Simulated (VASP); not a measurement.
# BiSe: equation of state with PBE

BiSe:

```xyz
2
Lattice="0.0000 2.9950 2.9950 2.9950 0.0000 2.9950 2.9950 2.9950 0.0000" Properties=species:S:1:pos:R:3 pbc="T T T"
Bi    0.0000    0.0000    0.0000
Se    2.9950    2.9950    2.9950
```

Measurements of this composition are mostly on another form, of space group No. 164.

```yaml
Program: VASP 6.6.1
Task: equation of state
Functional: PBE
Potentials_or_basis: VASP PAW PBE potentials, release 64 (Bi_d, Se)
Cutoff: 520 eV
k_mesh: 8 × 8 × 8
Occupations: fermi-dirac, width 0.05 eV
Spin: no spin polarisation
```

```
Equilibrium volume : 29.31 Å³/atom (rough: see the caveat)
Bulk modulus       : 56 GPa (rough)
```

Energy against volume, from the lowest point:
```tsv
volume (Å³/atom)	energy (meV/atom)
25.253	123.36
25.791	88.27
26.328	59.77
26.865	37.25
27.403	20.10
27.940	7.84
28.477	0.00
```

All runs of the series together: 4.3 min on 1 thread of Intel(R) Xeon(R) Platinum 8488C (Sapphire Rapids), on a shared host.

Caveat: the minimum lies near or beyond the end of the volumes run.
